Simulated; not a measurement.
**Symmetry broken, then relaxed in GaP**

Method: DFT r2SCAN, scalar-relativistic, plane waves, PAW. The runs took a 500 eV cutoff, a Γ-centred 6×6×6 mesh and Gaussian smearing (0.05 eV). No spin polarisation. Energies are free energies at this smearing, counted from the undisturbed cell; pressure is positive in compression.

The undisturbed cell (relaxed at this level):

```
Ga P
1.0
     0.00000   -2.72525   -2.72525
    -2.72525    0.00000   -2.72525
     2.72525    2.72525   -5.45050
Ga P
2 2
Direct
  0.50000 0.50000 0.50000
  0.00000 0.00000 0.00000
  0.37500 0.37500 0.87500
  0.87500 0.87500 0.37500
```

The atoms are displaced (Å, in the unstrained cell):

```csv
atom,ux,uy,uz
Ga1,-0.147,-0.030,-0.033
Ga2,0.167,-0.132,-0.065
P3,-0.046,0.098,-0.086
P4,0.026,0.065,0.185
```

Cell and atoms are then relaxed.

**Question.** Does the relaxation return to the undisturbed structure?

**Answer.** Yes (up to a choice of domain or origin): same space group and volume, and an energy 0.0 meV/atom from it. The disturbance itself cost 304.7 meV/atom. The final space group reads F-43m (tolerance 0.05 Å) and the volume changes by 0.03 %.

Final structure:

```yaml
crystal:
  lattice:
    - [-0.00001, -2.72636, -2.72623]
    - [-2.72632, -0.00003, -2.72621]
    - [2.72320, 2.72318, -5.44927]
  atoms:
    - { symbol: Ga, position: [0.49979, 0.50023, 0.49994] }
    - { symbol: Ga, position: [0.00024, 0.99982, 0.99995] }
    - { symbol: P, position: [0.37519, 0.37479, 0.87505] }
    - { symbol: P, position: [0.87477, 0.87516, 0.37507] }
```

The relaxation, step by step (energy from the first step; small jumps at an unchanged geometry come where the plane waves are selected anew for the new cell):

```tsv
step	ΔE (meV/atom)	largest force component (eV/Å)	pressure (GPa)
1	0.0	3.516	5.07
2	-269.3	0.888	1.58
3	-304.6	0.028	0.37
4	-304.8	0.001	0.03
5	-304.8	0.001	0.03
```

Cost: 3 runs of about 8 core-minutes in all, on Intel Xeon Processor @ 2.50GHz (Skylake/Cascade Lake) (shared hosts).